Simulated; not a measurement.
Runs of the program on HgTe. The structure is trigonal, space group P3_121 (No. 152). Conventional cell: a = 4.655 Å, b = 4.655 Å, c = 10.423 Å, α = 90.00°, β = 90.00°, γ = 120.00°. Around Hg (site symmetry 2) lie 2 Te at 2.72 Å. Te (site symmetry 2) is surrounded by 2 Hg at 2.72 Å. Measurements of this composition are mostly on another form, of space group No. 216.

| task | level | cutoff (eV) | basis error allowed | gap on the mesh (eV) | pressure (GPa) | largest force (eV/Å) |
| --- | --- | --- | --- | --- | --- | --- |
| band structure | LDA | 257 | 0.002 eV/atom | (a) | -3.2 | 0.12 |
| band structure | r2SCAN | 257 | 0.002 eV/atom | (b) | -0.2 | 0.04 |
| band structure | PBEsol | 257 | 0.002 eV/atom | 0.64 | -1.7 | 0.03 |
| single point | PBEsol | 278 | 0.001 eV/atom | 0.64 | -1.7 | 0.03 |

Alike in all rows: potentials or basis all-electron LAPW, scalar-relativistic; no spin polarisation; cell as given; k mesh 7 × 7 × 3; smearing fermi-dirac 0.05 eV.

Question: Estimate the missing entries.

Answer: (a) 0.60; (b) 0.90.

Caveats: spin-orbit coupling is left out, which moves the levels of the heavy elements; an odd mesh through Γ misses points on the zone boundary, where band edges often lie (some runs).

A k mesh can miss the band edges, and the runs leave out spin-orbit coupling on Hg, Te.

Not every run made on this cell is shown here.

Wall times with 6 atoms in the input: PBEsol single point, 32 s; LDA band structure, 4.1 min; PBEsol band structure, 4.3 min; r2SCAN band structure, 4.5 min. They ran on 4 threads of AMD EPYC 7571 or Intel Xeon 6975P-C (Granite Rapids). Each time covers all that its run computed. The hosts were shared, and the program was a development build.
